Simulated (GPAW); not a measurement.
The system is CdS (Greenockite).

```xyz
4
Lattice="4.1500 0.0000 0.0000 -2.0750 3.5940 0.0000 0.0000 0.0000 6.7370" Properties=species:S:1:pos:R:3 pbc="T T T"
Cd    2.0750    1.1980    3.3685
Cd    0.0000    2.3960    0.0000
S     2.0750    1.1980    5.8949
S     0.0000    2.3960    2.5264
```

```yaml
Program: GPAW 26.7.0
Task: relaxation of cell and atoms
Functional: BLYP
Potentials_or_basis: PAW data sets generated in the run's folder for this functional
Cutoff: 600 eV
Basis: pw
k_mesh: 5 × 5 × 3
Occupations: fermi-dirac, width 0.05 eV
Spin: no spin polarisation
```

At the start: pressure 5.0 GPa; volume 25.12 Å³/atom.

Problem. Where does the relaxation end?

Solution. Over 6 steps the energy falls by 34.6 meV/atom and the volume is 27.46 Å³/atom (+9.3 %); space group P6_3mc (No. 186, to 0.05 Å).

The path:
```
step  energy change (eV)  largest force (eV/Å)  pressure (GPa)  volume (Å³)
   1              0.0000                0.0620            5.04       100.48
   2             -0.0259                0.0480            4.47       101.34
   3             -0.1365                0.0276            0.44       108.75
   4             -0.1380                0.0288            0.06       109.62
   5             -0.1382                0.0255            0.01       109.74
   6             -0.1383                0.0167           -0.04       109.84
```

Final structure:
```yaml
crystal:
  lattice:
    - [4.26979, 0.00000, 0.00000]
    - [-2.13490, 3.69775, 0.00000]
    - [0.00000, 0.00000, 6.95716]
  atoms:
    - { symbol: Cd, position: [0.66667, 0.33333, 0.49911] }
    - { symbol: Cd, position: [0.33333, 0.66667, 0.99911] }
    - { symbol: S, position: [0.66667, 0.33333, 0.87589] }
    - { symbol: S, position: [0.33333, 0.66667, 0.37589] }
```

Caveat: the real-space grid changes only in steps as the cell moves.

Time and hardware: the BLYP cell relaxation behind this (4 atoms in its input) took 85 s of wall time on one thread of Intel Xeon Platinum 8488C (Sapphire Rapids). The host was shared with other jobs, which can slow a run.
